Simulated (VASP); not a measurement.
A run of VASP 6.6.1 is set up as follows.

File INCAR:

```
SYSTEM = BaO
PREC = Accurate
ENCUT = 520
EDIFF = 1E-6
ISMEAR = 0
SIGMA = 0.05
LREAL = .False.
LASPH = .True.
NELM = 100
ALGO = Fast
ISIF = 2
LWAVE = .False.
LCHARG = .False.
NBANDS = 42
```

File KPOINTS:

```
regular mesh
0
Gamma
  7 7 2
  0 0 0
```

The input POSCAR:

```
BaO
1.0
   -4.3611560494      0.0000000000      0.0000000000
   -2.1805780247     -3.7768719287      0.0000000000
    0.0000000000      0.0000000000     13.2111520000
Ba O
4 4
Direct
    0.6666666667      0.6666666667      0.2449845000
    0.6666666667      0.6666666667      0.7449845000
    0.3333333333      0.3333333333      0.4949845000
    0.3333333333      0.3333333333      0.9949845000
    0.6666666667      0.6666666667      0.4425155000
    0.6666666667      0.6666666667      0.9425155000
    0.3333333333      0.3333333333      0.1925155000
    0.3333333333      0.3333333333      0.6925155000
```

Potentials or basis: VASP PAW LDA potentials, release 64 (Ba_sv, O).

The run is started by

```bash
$ cat potpaw_LDA.64/Ba_sv/POTCAR potpaw_LDA.64/O/POTCAR > POTCAR
$ mpirun -np 1 vasp_std > vasp.out
```

Problem. Estimate the pressure.

Solution. -3.9 GPa.

Problem. What does it give for the band gap on the k mesh?

Solution. 1.93 eV.

Forces on the atoms (eV/Å):
```
Ba   0.000  0.000  0.016
Ba   0.000  0.000  0.016
Ba   0.000  0.000  0.016
Ba   0.000  0.000  0.016
O    0.000  0.000 -0.016
O    0.000  0.000 -0.016
O    0.000  0.000 -0.016
O    0.000  0.000 -0.016
```

Caveat: spin-orbit coupling is left out, which moves the levels of the heavy elements; an odd mesh through Γ misses points on the zone boundary, where band edges often lie.

Timing: the LDA single point behind this (8 atoms in its input) took 2.5 min (wall time) on one MPI rank of AMD EPYC 9R45 (Zen 5). The host was shared, so the time is rough.
